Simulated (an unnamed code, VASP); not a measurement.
One calculation of InAs, two programs

```
In As
1.0
     4.31140    0.00000    0.00000
    -2.15570    3.73378    0.00000
     0.00000    0.00000    7.08879
In As
2 2
Direct
  0.33333 0.66667 0.00059
  0.66667 0.33333 0.50059
  0.33333 0.66667 0.37491
  0.66667 0.33333 0.87491
```

Measurements of this composition are mostly on another form, of space group No. 216.

Alike in both runs: task single point; functional PBE; k mesh 7 × 7 × 4; occupations gaussian, width 0.016 eV; no spin polarisation.

```csv
,VASP,unnamed code
version,VASP 6.6.1,unnamed code
potentials or method,"VASP PAW PBE potentials, release 64 (In_d, As)",unnamed-code PAW
plane-wave cutoff (eV),520,420
valence electrons in the cell,36,56
```

|  | VASP | unnamed code | unnamed code less VASP |
| --- | --- | --- | --- |
| gap on the k mesh at the Fermi level (eV) | none | none | - |
| pressure (GPa) | 2.0 | 2.0 | -0.06 |
| rms of the force components (eV/Å) | 0.006 | 0.006 | 0.0000 |

Atom by atom the forces differ by 0.000 eV/Å (rms over components). A gap of «none» marks a metal or a gap that the smearing closes. The functional is the same, so the differences come from potentials, cutoffs and numerics. The two sets of potentials don't hold the same shells in valence.

Caveats: this crystal is a semiconductor, whose small gap the functional closes, so the metal is an error of the method.

Run times:

- unnamed code: 4.8 s of wall time on 2 threads of an Arm Neoverse V1, started by `dft run input.yaml --threads 2 --pin off --max-ram 5632MiB --backend cpu --events-out ev --progress --plain --runs-dir out`.

Each run was timed once on a host shared with other jobs, which can slow it. A time includes anything else that the run computed. The unnamed code was a development build. These times show the scale of the cost.
